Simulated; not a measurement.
The system is MoSe2.

```
CELL_PARAMETERS angstrom
0.00000 1.90064 12.92800
-3.29200 0.00000 0.00000
0.00000 -1.90064 6.46400
ATOMIC_POSITIONS crystal
Mo 0.66670 0.00000 0.66670
Mo 0.16670 0.50000 0.66670
Se 0.25037 0.00000 0.25037
Se 0.75037 0.50000 0.25037
Se 0.41670 0.00000 0.41670
Se 0.91670 0.50000 0.41670
```

Measurements of this composition are mostly on another form, of space group No. 194.

The cell isn't the ideal one: another cell of the same crystal, with 6 atoms.

Base run:

```yaml
Program: an electronic-structure code
Functional: LDA
Potentials_or_basis: built-in PAW
Cutoff: "420 eV (not typed: the program's choice for these potentials)"
k_mesh: 4 × 6 × 7
Occupations: gaussian, width 0.05 eV
Spin: collinear spin, ferrimagnetic start
Starting_moments: "[1.0, -0.5, 0.0, 0.0, 0.0, 0.0] μB"
Hubbard_terms: Mo d U = 6 eV
```

Its results: band gap on the k mesh 0.87 eV; pressure 5.3 GPa; net moment 0.00 μB per cell; largest force 1.060 eV/Å.

Question: The run is repeated on the same cell with these changes: hubbard terms from Mo d U = 6 eV to Mo d U = 2 eV. What comes out?

Answer: Band gap on the k mesh 0.92 eV; pressure 0.2 GPa; net moment 0.00 μB per cell; largest force 0.584 eV/Å.

Caveats: the magnetic or orbital state may not be the lowest; odd divisions of the mesh miss points on the zone boundary, where band edges often lie, so the gap on the mesh can be too wide; the PAW data sets come from PBE, with cores solved anew for the run's functional, which leaves a small shift of forces and pressure; forces of over 1 eV/Å show positions far from the minimum, so gaps and moduli don't describe the material at rest (some runs); the starting moments weren't kept (some runs).

A k mesh can miss the band edges.

Cost: of two timed runs behind this (LDA+U single point; inputs of 6 atoms), the shorter needed 68 s of wall time and the longer 87 s, on 2 threads of AMD EPYC 9R45 (Zen 5). Launch command: `dft run input.yaml --threads 2 --pin off --max-ram 5632MiB --backend cpu --events-out ev --progress --plain --runs-dir out`. The hosts were shared with other jobs. The program was a development build.
